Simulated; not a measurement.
**GdPt2Si2 (GdSi2Pt2-type): equation of state**

An exercise on one series of results from a longer session: the logs are not shown, and one member is left open.

Program: an electronic-structure code. Level of theory: DFT PBE, scalar-relativistic, plane waves, PAW. These are calculated values, not measurements.

1 further run of the same task is left out (for a known fault of the program).

### The starting structure

The structure is tetragonal, space group P4/nmm (No. 129). Conventional cell: a = 4.219 Å, b = 4.219 Å, c = 9.889 Å, α = 90.00°, β = 90.00°, γ = 90.00°. Around Gd (site symmetry 4mm) lie 8 Si at 3.21 to 3.22 Å and 9 Pt at 3.22 to 3.65 Å. Around Si (site symmetry -4m2) lie 4 Pt at 2.43 Å and 4 Gd at 3.22 Å. Si (site symmetry 4mm) has 5 Pt at 2.41 to 2.49 Å and 4 Gd at 3.21 Å as nearest neighbours. Pt (site symmetry -4m2) has 4 Si at 2.49 Å as nearest neighbours. Around Pt (site symmetry 4mm) lie 5 Si at 2.41 to 2.43 Å.

Structure file:

```
CELL_PARAMETERS angstrom
4.21925 0.00000 0.00000
0.00000 4.21925 0.00000
0.00000 0.00000 9.88933
ATOMIC_POSITIONS crystal
Gd 0.00000 0.50000 0.74619
Gd 0.50000 0.00000 0.25381
Si 0.00000 0.00000 0.50000
Si 0.50000 0.50000 0.50000
Si 0.00000 0.50000 0.13358
Si 0.50000 0.00000 0.86642
Pt 0.00000 0.00000 0.00000
Pt 0.50000 0.50000 0.00000
Pt 0.00000 0.50000 0.37710
Pt 0.50000 0.00000 0.62290
```

An earlier run at PBE left this cell at 17.605 Å³/atom and 0.01 GPa (6×6×4 mesh).

Volume factors to run: 0.980, 1.020, 0.960, 1.040, 1.070, 1.100, 0.945.

Set-up of the first run:

input.yaml

```yaml
crystal:
  lattice:
    - [4.1909351264, 0.0, 0.0]
    - [0.0, 4.1909351264, 0.0]
    - [0.0, 0.0, 9.8229534482]
  atoms:
    - { symbol: Gd, position: [0.0, 0.5, 0.746189369], spin: 7.68 }
    - { symbol: Gd, position: [0.5, 0.0, 0.253810631], spin: 7.68 }
    - { symbol: Si, position: [0.0, 0.0, 0.5] }
    - { symbol: Si, position: [0.5, 0.5, 0.5] }
    - { symbol: Si, position: [0.0, 0.5, 0.1335781697] }
    - { symbol: Si, position: [0.5, 0.0, 0.8664218303] }
    - { symbol: Pt, position: [0.0, 0.0, 0.0] }
    - { symbol: Pt, position: [0.5, 0.5, 0.0] }
    - { symbol: Pt, position: [0.0, 0.5, 0.3771033971] }
    - { symbol: Pt, position: [0.5, 0.0, 0.6228966029] }
basis:
  ecutwfc: 420
  ecutrho_ratio: 4
kpoints:
  mp_grid: { grid: [6, 6, 4] }
hamiltonian:
  xc: pbe
scf:
  occupations: { method: gaussian, width: 0.05 }
output:
  forces: true
  stress: true
  eigenvalues: true
  populations: true
magnetization:
  spin_polarized: true
relax:
  f_tol: 0.01
  max_steps: 40
  cell: { stress_tol: 0.1, fix: [volume] }
```

Started as:

```console
$ dft run input.yaml --threads 4 --pin off --max-ram 8192MiB --backend cpu --events-out ev --progress --plain --runs-dir out
```

Steps of the session up to this table: Volume × 0.980; At 1.020 of the relaxed volume; At 0.960 of the relaxed volume; Scaling the volume by 1.040; Scaling the volume by 1.070; At 1.100 of the relaxed volume; At 0.945 of the relaxed volume.

One of the session's tables, all rows but one given; the rest of the session is left out.

It belongs to the step «Energy and pressure against volume». 

| volume (Å³/atom) | energy (meV/atom) | pressure (GPa) |
| --- | --- | --- |
| 16.637 | 26.40 | 9.45 |
| 16.901 | 13.36 | 6.49 |
| 17.253 | 3.19 | 2.99 |
| 17.605 | 0.00 | 0.01 |
| 17.957 | 3.03 | -2.59 |
| 18.309 | ? | ? |
| 18.837 | 33.76 | -8.40 |
| 19.366 | 66.13 | -11.16 |

Q: Estimate the row for volume (Å³/atom) = 18.309 from the others.

Worked estimate for «energy (meV/atom)». A straight line through the neighbours (17.957, 3.03) and (18.837, 33.76) gives 3.03 + (33.76 − 3.03) × (18.309 − 17.957) / (18.837 − 17.957) = 15.32; a parabola fitted to 4 rows on both sides gives 11.78.

The run gave: energy (meV/atom): 11.40; pressure (GPa): -5.07. In «energy (meV/atom)» the line misses by +3.92 and the parabola by +0.38.

Limits of these values: Warnings in the runs' records: stability check not made.

Run times: 8 of the runs behind this (inputs of 10 atoms) needed 61 to 85 s of wall time each (median 71 s), on 4 threads of Arm Neoverse V2. The hosts were shared with other jobs. The program was a development build.
